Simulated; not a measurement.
## Hf under changes of volume

One of the cells (23.523 Å³/atom); the others are scaled copies at fixed shape and fractional positions:

```xyz
1
Lattice="-1.8050 1.8050 1.8050 1.8050 -1.8050 1.8050 1.8050 1.8050 -1.8050" Properties=species:S:1:pos:R:3 pbc="T T T"
Hf    0.0000    0.0000    0.0000
```

This isn't the form of Hf at room conditions, which is hcp.

| Quantity | Value |
| --- | --- |
| Program | unnamed code |
| Functional | r2SCAN |
| Potentials or basis | all-electron LAPW, scalar-relativistic |
| Cutoff | 213 eV (chosen from the basis error) |
| Basis error allowed | 0.001 eV/atom |
| k mesh | 10 × 10 × 10 |
| Occupations | fermi-dirac, width 0.05 eV |
| Spin | no spin polarisation |

```tsv
volume (Å³/atom)	energy over the lowest point (meV/atom)	pressure (GPa)
22.112	0.00	0.3
22.582	2.58	-1.8
23.052	11.06	-3.7
23.523	?	?
23.993	43.76	-7.1
24.464	67.23	-8.6
24.934	95.00	-10.0
```

Task: What does the run at 23.523 Å³/atom give?

Result: Energy over the lowest point 24.92 meV/atom; pressure -5.5 GPa.

Worked out: A Birch-Murnaghan fit of order 3 (a polynomial in V^(-2/3)) to the other rows has its minimum at 22.15 Å³/atom with B0 = V·E''(V) = 100 GPa (rough, since the energies scatter). It gives 24.91 meV/atom at 23.523 Å³/atom, against the run's 24.92, and -dE/dV = -5.6 GPa, against -5.5.

Energies are extrapolated to zero smearing.

Cost: 7 timed runs behind this (r2SCAN single point) took 7.3 to 7.6 s of wall time each (median 7.5 s), on one thread of Arm Neoverse V1. Launch command: `dft run input.yaml --threads 1 --pin off --max-ram 3072MiB --backend cpu --events-out ev --progress --plain --runs-dir out`. The hosts were shared with other jobs. The program was a development build.
